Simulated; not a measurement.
CsH: eigenvalues along the path

```
Cs H
1.0
     3.81841    0.00000    0.00000
     0.00000    3.81841    0.00000
     0.00000    0.00000    3.81841
Cs H
1 1
Direct
  0.00000 0.00000 0.00000
  0.50000 0.50000 0.50000
```

Atom numbers follow the list: Cs1, H2.

Structure from Materials Project entry mp-632319 (possibly hypothetical), not relaxed further.

Spin–orbit coupling is left out, though it moves levels of the heavy atoms by tenths of an eV or more.

The calculation used an electronic-structure code, DFT, r2SCAN, all-electron LAPW, scalar-relativistic.

Settings: a Γ-centred 8×8×8 k mesh, Fermi–Dirac smearing of 0.01 eV, basis error target 0.5 meV/atom, no spin polarisation.

Path points, in fractions of the reciprocal vectors: Γ (0.000, 0.000, 0.000), X (0.000, 0.500, 0.000), M (0.500, 0.500, 0.000), R (0.500, 0.500, 0.500). Levels in eV from the valence-band top; bands 9 to 15, counted from the lowest band of the run. The gap is 3.18 eV, direct at R (0.5, 0.5, 0.5).

```
# k(1/Å) point b9 b10 b11 b12 b13 b14 b15
0.000 Γ -22.45 -8.14 -8.14 -8.14 -1.87 3.84 3.84
0.103 - -22.44 -8.21 -8.14 -8.14 -1.81 3.86 3.93
0.206 - -22.42 -8.41 -8.12 -8.12 -1.64 3.93 4.16
0.309 - -22.40 -8.68 -8.09 -8.09 -1.39 4.04 4.36
0.411 - -22.36 -8.98 -8.06 -8.06 -1.10 4.18 4.32
0.514 - -22.33 -9.25 -8.03 -8.03 -0.80 4.02 4.34
0.617 - -22.31 -9.47 -8.01 -8.01 -0.52 3.65 4.48
0.720 - -22.29 -9.61 -7.99 -7.99 -0.31 3.36 4.59
0.823 X -22.28 -9.66 -7.99 -7.99 -0.23 3.24 4.63
0.926 - -22.28 -9.65 -8.05 -7.98 -0.26 3.34 4.71
1.028 - -22.26 -9.62 -8.21 -7.97 -0.36 3.59 4.98
1.131 - -22.23 -9.57 -8.45 -7.94 -0.51 3.89 5.46
1.234 - -22.21 -9.51 -8.72 -7.92 -0.69 4.20 6.07
1.337 - -22.18 -9.45 -8.97 -7.89 -0.88 4.49 6.13
1.440 - -22.15 -9.40 -9.17 -7.87 -1.05 4.75 6.32
1.543 - -22.13 -9.36 -9.30 -7.85 -1.16 4.95 6.62
1.645 M -22.13 -9.35 -9.35 -7.85 -1.19 5.03 6.88
1.791 - -22.14 -9.32 -9.31 -7.86 -1.12 4.87 6.54
1.936 - -22.17 -9.24 -9.20 -7.89 -0.94 4.50 6.41
2.082 - -22.23 -9.10 -9.02 -7.94 -0.79 4.21 6.44
2.227 - -22.29 -8.90 -8.80 -7.99 -0.82 4.17 5.84
2.373 - -22.35 -8.66 -8.56 -8.05 -1.08 4.24 5.07
2.518 - -22.40 -8.41 -8.35 -8.10 -1.44 4.11 4.42
2.664 - -22.43 -8.22 -8.20 -8.13 -1.75 3.92 3.99
2.809 Γ -22.45 -8.14 -8.14 -8.14 -1.87 3.84 3.84
2.987 - -22.43 -8.22 -8.19 -8.19 -1.69 4.01 4.01
3.165 - -22.38 -8.41 -8.32 -8.32 -1.27 4.50 4.50
3.343 - -22.30 -8.63 -8.51 -8.51 -0.88 5.16 5.16
3.522 - -22.21 -8.82 -8.70 -8.70 -0.69 5.22 5.22
3.700 - -22.12 -8.96 -8.88 -8.88 -0.63 4.46 4.46
3.878 - -22.04 -9.05 -9.01 -9.01 -0.48 3.77 3.77
4.056 - -21.99 -9.11 -9.10 -9.10 -0.19 3.33 3.33
4.234 R -21.98 -9.13 -9.13 -9.13 0.00 3.18 3.18
4.380 - -21.99 -9.14 -9.09 -9.09 -0.14 3.26 3.34
4.525 - -22.02 -9.20 -9.00 -8.98 -0.40 3.48 3.77
4.670 - -22.07 -9.28 -8.85 -8.81 -0.60 3.83 4.41
4.816 - -22.13 -9.38 -8.65 -8.60 -0.66 4.33 4.94
4.961 - -22.19 -9.49 -8.42 -8.38 -0.59 4.67 4.94
5.107 - -22.24 -9.58 -8.21 -8.18 -0.44 3.98 5.26
5.252 - -22.27 -9.64 -8.05 -8.04 -0.29 3.44 4.79
5.398 X -22.28 -9.66 -7.99 -7.99 -0.23 3.24 4.63
6.561 R -21.98 -9.13 -9.13 -9.13 0.00 3.18 3.18
6.664 - -21.98 -9.13 -9.13 -9.08 -0.07 3.26 3.26
6.767 - -22.00 -9.16 -9.16 -8.96 -0.26 3.49 3.49
6.870 - -22.02 -9.20 -9.20 -8.77 -0.49 3.86 3.86
6.973 - -22.05 -9.24 -9.24 -8.53 -0.73 4.36 4.36
7.075 - -22.08 -9.28 -9.28 -8.28 -0.92 4.99 4.99
7.178 - -22.11 -9.32 -9.32 -8.06 -1.07 5.65 5.73
7.281 - -22.12 -9.34 -9.34 -7.90 -1.16 5.19 6.55
7.384 M -22.13 -9.35 -9.35 -7.85 -1.19 5.03 6.88
```

The run behind this (2 atoms in its input) took 7 s of wall time on one thread (processor not recorded). Launch command: `dft run input.yaml --threads 1 --pin off --max-ram 2048MiB --backend cpu --events-out ev --progress --plain --runs-dir out`. The program was a development build.
